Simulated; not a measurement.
CuF2: single point with PBEsol

CuF2:

```
Cu F
1.0
     3.32000    0.00000    0.00000
     0.00000    4.54000    0.00000
    -2.78687    0.00000    4.55893
Cu F
2 4
Cartesian
  -1.3934 2.2700 2.2795
  0.0000 0.0000 0.0000
  -1.3796 0.9080 3.6471
  0.5193 3.1780 3.1913
  1.9127 3.6320 0.9118
  0.0139 1.3620 1.3677
```

```yaml
Program: an electronic-structure code
Task: single point
Functional: PBEsol
Potentials_or_basis: built-in PAW
Cutoff: "420 eV (not typed: the program's choice for these potentials)"
k_mesh: 9 × 6 × 6
Occupations: fermi-dirac, width 0.05 eV
Spin: no spin polarisation
```

```
Pressure               : -0.8 GPa
Largest force          : 0.225 eV/Å
Band gap on the k mesh : none (metal or under the smearing width)
```

Forces on the atoms (eV/Å):
```
Cu   0.000  0.000  0.000
Cu   0.000  0.000  0.000
F   -0.026  0.158 -0.159
F    0.026  0.158  0.159
F    0.026 -0.158  0.159
F   -0.026 -0.158 -0.159
```

Stress tensor (GPa, compression positive):
```
-1.24  0.00 -0.13
 0.00 -0.56  0.00
-0.13  0.00 -0.68
```

Levels at points of the mesh, in eV from the Fermi level:
```csv
k point,band 30,band 31,band 32,band 33,band 34,band 35,band 36,band 37
"(0.00, 0.00, 0.00)",-1.14,-0.81,-0.19,-0.03,0.72,3.15,8.50,8.63
"(0.00, 0.00, -0.50)",-1.19,-0.44,-0.44,0.00,0.00,5.71,5.71,9.56
"(0.00, -0.50, 0.00)",-1.18,-0.47,-0.47,0.05,0.05,5.73,5.73,9.53
"(0.00, -0.50, -0.50)",-1.05,-0.65,-0.65,0.02,0.02,7.02,7.02,8.04
```

It took 7.5 s on 2 threads of AMD EPYC 7R13 Processor (Zen 3), with other jobs on the host, peak memory 0.55 GiB.

Caveat: the pressure holds a Pulay correction of +0.8 GPa for the finite cutoff; the run has no spin polarisation; semilocal functionals often make such compounds metallic where correlation or magnetic order opens a gap, which also shifts bond lengths; the PAW data sets come from PBE, with cores solved anew for the run's functional, which leaves a small shift of forces and pressure. With open d or f shells a metallic result of PBEsol can be an artefact of self-interaction; +U or a hybrid may open a gap.
